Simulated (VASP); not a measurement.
# Fe (P-1) in VASP: a series of runs, part 2 of 2

VASP 6.6.1. The steps go on from the part before.

## (3) Single point, PBE, collinear spin, typed start

The input, INCAR:

```
  PREC = Accurate
  ENCUT = 520
  EDIFF = 1E-7
  ISMEAR = 0
  SIGMA = 0.1
  LREAL = False
  LASPH = True
  NELM = 150
  ALGO = Fast
  ISIF = 2
  LWAVE = False
  LCHARG = False
  ISPIN = 2
  MAGMOM = 2.82 2.82
  LORBIT = 11
  LMAXMIX = 4
  GGA = PE
  NBANDS = 19
```

The input, KPOINTS:

```
regular mesh
0
Gamma
  6 6 4
```

The input, POSCAR:

```
Fe
1.0
    2.4153734936      0.0000000000      0.0000000000
    1.2012560615      2.3586740141      0.0000000000
    0.0072576999     -0.0001609533      4.2730867543
Fe
2
Direct
    0.8630046300      0.7705153400      0.7500009000
    0.1369953700      0.2294846600      0.2499990900
```

Potentials or basis: VASP PAW PBE potentials, release 64 (Fe).

Run with:

```console
$ cat potpaw_PBE.64/Fe/POTCAR > POTCAR
$ mpirun -np 1 vasp_std > vasp.out
```

OUTCAR:

```text
PREC = Accurate
   ENCUT = 520
   EDIFF = 1E-7
   ISMEAR = 0
   LREAL = False
   LASPH = True
   NELM = 150
   ISIF = 2
   ISPIN = 2
   LORBIT = 11
   GGA = PE

 ion  position               nearest neighbor table
   1  0.863  0.771  0.750-   2 2.49   2 2.49   2 2.68   2 2.68   2 2.68   2 2.69
   2  0.137  0.229  0.250-   1 2.49   1 2.49   1 2.68   1 2.68   1 2.68   1 2.69

  LATTYP: Found a triclinic cell.
 ALAT       =     2.4153734936
 B/A-ratio  =     1.0958772326
 C/A-ratio  =     1.7691230496
 COS(alpha) =     0.0007372433
 COS(beta)  =     0.0016984653
 COS(gamma) =     0.4538260193

  Lattice vectors:

 A1 = (   2.4153734936,   0.0000000000,   0.0000000000)
 A2 = (   1.2012560615,   2.3586740141,   0.0000000000)
 A3 = (   0.0072576999,  -0.0001609533,   4.2730867543)

Analysis of symmetry for initial positions (statically):
=====================================================================
 Subroutine PRICEL returns:
 Original cell was already a primitive cell.

 Routine SETGRP: Setting up the symmetry group for a
 triclinic supercell.

 Subroutine GETGRP returns: Found  2 space group operations
 (whereof  2 operations were pure point group operations)
 out of a pool of  2 trial point group operations.

The static configuration has the point symmetry S_2 .

Analysis of symmetry for dynamics (positions and initial velocities):
=====================================================================
 Subroutine PRICEL returns:
 Original cell was already a primitive cell.

 Routine SETGRP: Setting up the symmetry group for a
 triclinic supercell.

 Subroutine GETGRP returns: Found  2 space group operations
 (whereof  2 operations were pure point group operations)
 out of a pool of  2 trial point group operations.

The dynamic configuration has the point symmetry S_2 .

Analysis of structural, dynamic, and magnetic symmetry:
=====================================================================
 Subroutine PRICEL returns:
 Original cell was already a primitive cell.

 Routine SETGRP: Setting up the symmetry group for a
 triclinic supercell.

 Subroutine GETGRP returns: Found  2 space group operations
 (whereof  2 operations were pure point group operations)
 out of a pool of  2 trial point group operations.

The overall configuration has the point symmetry S_2 .

 Subroutine INISYM returns: Found  2 space group operations
 (whereof  2 operations are pure point group operations),
 and found     1 'primitive' translations

----------------------------------------------------------------------------------------

                                     Primitive cell

  volume of cell :      24.3441

  direct lattice vectors                    reciprocal lattice vectors
     2.415373494  0.000000000  0.000000000     0.414014645 -0.210854743 -0.000711133
     1.201256062  2.358674014  0.000000000     0.000000000  0.423967023  0.000015969
     0.007257700 -0.000160953  4.273086754     0.000000000  0.000000000  0.234022864

  length of vectors
     2.415373494  2.646952820  4.273092921     0.464616352  0.423967023  0.234022864

  position of ions in fractional coordinates (direct lattice)
     0.863004630  0.770515340  0.750000900
     0.136995370  0.229484660  0.249999090

  ion indices of the primitive-cell ions
   primitive index   ion index
                 1           1
                 2           2

[... 65 lines left out ...]
   ISPIN  =      2    spin polarized calculation?
   LNONCOLLINEAR =      F non collinear calculations
   LSORBIT =      F    spin-orbit coupling
   LASPH  =      T    aspherical Exc in radial PAW
   ENCUT  =  520.0 eV  38.22 Ry    6.18 a.u.   4.49  4.92  7.95*2*pi/ulx,y,z
   NELM   =    150;   NELMIN=  2; NELMDL= -5     # of ELM steps
   EDIFF  = 0.1E-06   stopping-criterion for ELM
   LREAL  =      F    real-space projection
   EDIFFG = 0.1E-05   stopping-criterion for IOM
   NSW    =      0    number of steps for IOM
   IBRION =     -1    ionic relax: 0-MD 1-quasi-New 2-CG
   NFREE  =      0    steps in history (QN), initial steepest desc. (CG)
   ISIF   =      2    stress and relaxation
   ISYM   =      2    0-nonsym 1-usesym 2-fastsym
   POTIM  = 0.5000    time-step for ionic-motion
   TEBEG  =    0.0;   TEEND  =   0.0 temperature during run
   PSTRESS=    0.0 pullay stress
   NELECT =      16.0000    total number of electrons
   NUPDOWN=      -1.0000    fix difference up-down
   EMIN   =  10.00;   EMAX   =-10.00  energy-range for DOS
   EFERMI =   0.00;   METHOD = LEGACY
   ISMEAR =     0;   SIGMA  =   0.10  broadening in eV -4-tet -1-fermi 0-gaus
   EFERMI_NEDOS =   21; number of points for ismear=-14 and -15
   IALGO  =     68    algorithm
   IMIX   =      4    mixing-type and parameters
     AMIX     =   0.40;   BMIX     =  1.00
     AMIX_MAG =   1.60;   BMIX_MAG =  1.00
  volume/ion in A,a.u.               =      12.17        82.14
  Fermi-wavevector in a.u.,A,eV,Ry     =   1.423367  2.689773 27.565039  2.025973
  Thomas-Fermi vector in A             =   2.543972
   LORBIT       =     11    0 simple, 1 ext, 2 COOP (PROOUT), +10 PAW based schemes
   GGA     = PE    functional components
   LHFCALC =     F    Hartree Fock is set to
   AEXX    =    0.0000 exact exchange contribution
   IVDW    =     0    specifies the selected vdW correction
   LEPSILON=     F    determine dielectric tensor
   LRPA    =     F    only Hartree local field effects (RPA)
 spin polarized calculation
 RMM-DIIS sequential band-by-band and
 Gauss-broadening in eV      SIGMA  =   0.10
  energy-cutoff  :      520.00
  volume of cell :       24.34
 maximum number of plane-waves:       680
 NGX is ok and might be reduce to    18
   NGX =  9   NGY =  9   NGZ = 15

 number of electron      16.0000002 magnetization       5.1165268

 Free energy of the ion-electron system (eV)
  ---------------------------------------------------
  ext. energy  EPLUGINS =         0.00000000
  ---------------------------------------------------
  free energy    TOTEN  =       -16.17951647 eV

  energy without entropy =      -16.17093919  energy(sigma->0) =      -16.17522783

 E-fermi :   5.4043     XC(G=0): -12.7086

 val. band max:        5.3557551198   @ k =  -0.1667   0.1667   0.5000
 cond. band min:       5.4067033150   @ k =   0.5000   0.1667   0.0000
 fundamental gap:      0.0509481952
 Fermi energy:         5.4043278733

 spin component 1

 k-point     1 :       0.0000    0.0000    0.0000
  band No.  band energies     occupation
      1      -2.9292      1.00000
      2       0.5815      1.00000
      3       2.4866      1.00000
      4       2.5729      1.00000
      5       3.2318      1.00000
      6       3.2362      1.00000
[... 517 lines left out ...]
     18      23.4991      0.00000
     19      25.4588      0.00000

 [... further k-points ...]

 spin component 2

 k-point     1 :       0.0000    0.0000    0.0000
  band No.  band energies     occupation
      1      -2.6727      1.00000
      2       1.9161      1.00000
      3       4.5603      1.00000
      4       4.6002      1.00000
      5       5.1785      0.99930
      6       5.7124      0.00001
[... 517 lines left out ...]
     18      24.2506      0.00000
     19      25.7219      0.00000

 [... further k-points ...]
[... 5 lines left out ...]
  --------------------------------------------------------------------------------------
  -------------------------------------------------------------------------------------
  Total       -0.4686018     -0.5473685     -0.2277836     -0.0213855     -0.0000327      0.0089816
  in kB      -30.8404406    -36.0243729    -14.9912948     -1.4074594     -0.0021529      0.5911118
  external PRESSURE =     -27.2853694 kB  Pullay stress =       0.0000000 kB

 VOLUME and BASIS-vectors are now :
 -----------------------------------------------------------------------------
  energy-cutoff  :      520.00
  volume of cell :       24.34
      direct lattice vectors                 reciprocal lattice vectors
     2.415373494  0.000000000  0.000000000     0.414014645 -0.210854743 -0.000711133
     1.201256062  2.358674014  0.000000000     0.000000000  0.423967023  0.000015969
     0.007257700 -0.000160953  4.273086754     0.000000000  0.000000000  0.234022864

 POSITION                                       TOTAL-FORCE (eV/Angst)
 -----------------------------------------------------------------------------------
      3.01551      1.81727      3.20482        -0.023443      0.043907      0.000138
      0.60838      0.54124      1.06827         0.023443     -0.043907     -0.000138
 -----------------------------------------------------------------------------------
    total drift:                                0.000000     -0.000000      0.000001

  FREE ENERGIE OF THE ION-ELECTRON SYSTEM (eV)
  ---------------------------------------------------
  free  energy   TOTEN  =       -16.1795164719 eV

  energy  without entropy=      -16.1709391881  energy(sigma->0) =      -16.17522783

 total charge

# of ion       s       p       d       tot
------------------------------------------
    1        0.468   0.481   6.200   7.149
    2        0.468   0.481   6.200   7.149
--------------------------------------------------
tot          0.935   0.961  12.401  14.298

 magnetization (x)

# of ion       s       p       d       tot
------------------------------------------
    1       -0.013  -0.038   2.604   2.554
    2       -0.013  -0.038   2.604   2.554
--------------------------------------------------
tot         -0.025  -0.076   5.208   5.107
```

stdout:

```text
POSCAR found type information on POSCAR Fe
 POSCAR found :  1 types and       2 ions
 scaLAPACK will be used
 LDA part: xc-table for (Slater+PW92), standard interpolation
 POSCAR, INCAR and KPOINTS ok, starting setup
 FFT: planning ... GRIDC
 FFT: planning ... GRID_SOFT
 FFT: planning ... GRID
 WAVECAR not read
 entering main loop
WARNING in EDDRMM: call to ZHEGV failed, returncode =   8  4     19
WARNING in EDDRMM: call to ZHEGV failed, returncode =   8  4     16
```

Wall time 57 s (1 thread of AMD EPYC 7R43 (Zen 3), shared host); peak memory 0.13 GiB.

Results:

| Property | Result |
| --- | --- |
| Free energy | -16.1795 eV |
| Pressure | -2.7 GPa |
| Largest force | 0.050 eV/Å |
| Band gap on the k mesh | none (metal or under the smearing width) |
| Net moment | 5.12 μB per cell |
| Site moments | Fe +2.55 μB |
| Valence electrons inside the program's atomic spheres | Fe 7.15 |

Forces on the atoms (eV/Å):
```
Fe  -0.023  0.044  0.000
Fe   0.023 -0.044  0.000
```

Stress tensor (GPa, compression positive):
```
-3.08 -0.14  0.06
-0.14 -3.60  0.00
 0.06  0.00 -1.50
```

Levels at points of the mesh, in eV from the Fermi level:
Spin up:
```
           k point  band 6  band 7  band 8  band 9  band 10  band 11  band 12  band 13  band 14  band 15
(0.00, 0.00, 0.00)   -2.17   -1.80   -1.75   -1.28    -1.07    -0.53    -0.39     5.63    18.19    22.60
(0.50, 0.00, 0.00)   -2.00   -1.76   -0.78   -0.42    -0.39     1.45     4.17     8.82     9.39    12.57
(0.00, 0.50, 0.00)   -2.39   -2.06   -0.69   -0.63    -0.46     1.47     1.82     9.19     9.80     9.94
(0.50, 0.50, 0.00)   -1.98   -1.72   -0.76   -0.40    -0.38     1.42     4.25     8.80     9.36    12.64
(0.00, 0.00, 0.50)   -2.71   -2.02   -2.01   -1.30    -1.30    -0.91    -0.91    13.30    13.30    20.63
(0.50, 0.00, 0.50)   -1.84   -1.01   -1.01   -0.25    -0.25     2.29     2.31     7.15     7.17    15.74
(0.00, 0.50, 0.50)   -1.40   -0.58   -0.58   -0.52    -0.52     0.21     0.21     6.26     6.26    16.59
(0.50, 0.50, 0.50)   -1.86   -1.02   -1.02   -0.25    -0.24     2.36     2.38     7.15     7.17    15.66
```
Spin down:
```tsv
k point	band 3	band 4	band 5	band 6	band 7	band 8
(0.00, 0.00, 0.00)	-0.84	-0.80	-0.23	0.31	0.39	0.92
(0.50, 0.00, 0.00)	-2.46	-0.75	-0.08	0.29	0.30	2.07
(0.00, 0.50, 0.00)	-1.91	-1.78	-1.18	-0.65	0.84	2.25
(0.50, 0.50, 0.00)	-2.48	-0.72	-0.13	0.33	0.36	2.08
(0.00, 0.00, 0.50)	-1.00	-1.00	-0.46	-0.46	0.71	0.71
(0.50, 0.00, 0.50)	-1.52	-1.51	0.58	0.58	1.28	1.28
(0.00, 0.50, 0.50)	-1.72	-1.72	0.28	0.28	1.63	1.63
(0.50, 0.50, 0.50)	-1.52	-1.52	0.56	0.56	1.26	1.26
```

Caveat: the k mesh is coarse (spacing up to 0.49 Å⁻¹), so the values aren't converged.

## (4) Single point, PBE, collinear spin, typed start

The input, INCAR:

```
SYSTEM = Fe
  PREC = Accurate
  ENCUT = 520
  EDIFF = 1E-6
  ISMEAR = 0
  SIGMA = 0.1
  LREAL = .False.
  LASPH = .True.
  NELM = 150
  ALGO = Normal
  ISIF = 2
  LWAVE = .False.
  LCHARG = .True.
  ISPIN = 2
  MAGMOM = 2.82 2.82
  LORBIT = 11
  LMAXMIX = 4
  GGA = PE
  LELF = .True.
  LVHAR = .True.
  NBANDS = 19
```

The input, KPOINTS:

```
Automatic mesh
0
Gamma
  4 4 2
  0.5 0.5 0
```

POSCAR is that of step 3.

Potentials or basis: VASP PAW PBE potentials, release 64 (Fe).

Run with:

```console
$ cat potpaw_PBE.64/Fe/POTCAR > POTCAR
$ mpirun -np 1 vasp_std > vasp.out
```

OUTCAR:

```text
SYSTEM = Fe
   PREC = Accurate
   ENCUT = 520
   EDIFF = 1E-6
   ISMEAR = 0
   LREAL = .False.
   LASPH = .True.
   NELM = 150
   ISIF = 2
   ISPIN = 2
   LORBIT = 11
   GGA = PE

 ion  position               nearest neighbor table
   1  0.863  0.771  0.750-   2 2.49   2 2.49   2 2.68   2 2.68   2 2.68   2 2.69
   2  0.137  0.229  0.250-   1 2.49   1 2.49   1 2.68   1 2.68   1 2.68   1 2.69

  LATTYP: Found a triclinic cell.
 ALAT       =     2.4153734936
 B/A-ratio  =     1.0958772326
 C/A-ratio  =     1.7691230496
 COS(alpha) =     0.0007372433
 COS(beta)  =     0.0016984653
 COS(gamma) =     0.4538260193

  Lattice vectors:

[... 912 lines left out ...]
 -----------------------------------------------------------------------------
  energy-cutoff  :      520.00
  volume of cell :       24.34
      direct lattice vectors                 reciprocal lattice vectors
     2.415373494  0.000000000  0.000000000     0.414014645 -0.210854743 -0.000711133
     1.201256062  2.358674014  0.000000000     0.000000000  0.423967023  0.000015969
     0.007257700 -0.000160953  4.273086754     0.000000000  0.000000000  0.234022864

 POSITION                                       TOTAL-FORCE (eV/Angst)
 -----------------------------------------------------------------------------------
      3.01551      1.81727      3.20482        -0.081838     -0.003055      0.000680
      0.60838      0.54124      1.06827         0.081838      0.003055     -0.000680
 -----------------------------------------------------------------------------------
    total drift:                                0.000000      0.000000      0.000001

  FREE ENERGIE OF THE ION-ELECTRON SYSTEM (eV)
  ---------------------------------------------------
  free  energy   TOTEN  =       -16.1071677527 eV

  energy  without entropy=      -16.0995998347  energy(sigma->0) =      -16.10338379

 total charge

# of ion       s       p       d       tot
------------------------------------------
    1        0.465   0.479   6.206   7.150
    2        0.465   0.479   6.206   7.150
--------------------------------------------------
tot          0.929   0.959  12.412  14.300

 magnetization (x)

# of ion       s       p       d       tot
------------------------------------------
    1       -0.017  -0.046   2.627   2.563
    2       -0.017  -0.046   2.627   2.563
--------------------------------------------------
tot         -0.034  -0.093   5.253   5.126
```

OSZICAR:

```text
N       E                     dE             d eps       ncg     rms          rms(c)
DAV:   1     0.778868563997E+02    0.77887E+02   -0.69704E+03  1232   0.104E+03
DAV:   2    -0.144074648693E+02   -0.92294E+02   -0.83269E+02  1237   0.202E+02
DAV:   3    -0.178139700517E+02   -0.34065E+01   -0.32323E+01  1352   0.489E+01
DAV:   4    -0.178433585655E+02   -0.29389E-01   -0.29371E-01  1324   0.430E+00
DAV:   5    -0.178436769821E+02   -0.31842E-03   -0.31841E-03  1324   0.417E-01    0.151E+01
DAV:   6    -0.162686828687E+02    0.15750E+01   -0.83575E+00  1331   0.559E+01    0.108E+01
DAV:   7    -0.161052665503E+02    0.16342E+00   -0.91720E-01  1395   0.170E+01    0.520E+00
DAV:   8    -0.161203324524E+02   -0.15066E-01   -0.41847E-02  1551   0.192E+00    0.267E+00
DAV:   9    -0.161000371710E+02    0.20295E-01   -0.14469E-02  1723   0.127E+00    0.122E+00
DAV:  10    -0.161072746996E+02   -0.72375E-02   -0.85738E-03  1684   0.116E+00    0.337E-01
DAV:  11    -0.161071689839E+02    0.10572E-03   -0.61515E-04  1742   0.325E-01    0.782E-02
DAV:  12    -0.161071663636E+02    0.26202E-05   -0.35122E-05  1606   0.765E-02    0.368E-02
DAV:  13    -0.161071672481E+02   -0.88446E-06   -0.12381E-05  1705   0.466E-02    0.131E-02
DAV:  14    -0.161071677527E+02   -0.50460E-06   -0.12066E-06   770   0.136E-02
   1 F= -.16107168E+02 E0= -.16103384E+02  d E =-.756792E-02  mag=     5.1213
```

stdout:

```text
POSCAR found type information on POSCAR Fe
 POSCAR found :  1 types and       2 ions
 scaLAPACK will be used
 LDA part: xc-table for (Slater+PW92), standard interpolation
 POSCAR, INCAR and KPOINTS ok, starting setup
 FFT: planning ... GRIDC
 FFT: planning ... GRID_SOFT
 FFT: planning ... GRID
 WAVECAR not read
 entering main loop
```

It took 15 s on 1 thread of AMD EPYC 7R43 (Zen 3), shared host; peak memory 0.11 GiB.

What came out:

```
Free energy                                           : -16.1072 eV
Pressure                                              : -1.9 GPa
Largest force                                         : 0.082 eV/Å
Band gap on the k mesh                                : none (metal or under the smearing width)
Net moment                                            : 5.12 μB per cell
Site moments                                          : Fe +2.56 μB
Valence electrons inside the program's atomic spheres : Fe 7.15
```

Forces on the atoms (eV/Å):
```
Fe  -0.082 -0.003  0.001
Fe   0.082  0.003 -0.001
```

Caveat: the k mesh is coarse (spacing up to 0.74 Å⁻¹), so the values aren't converged.
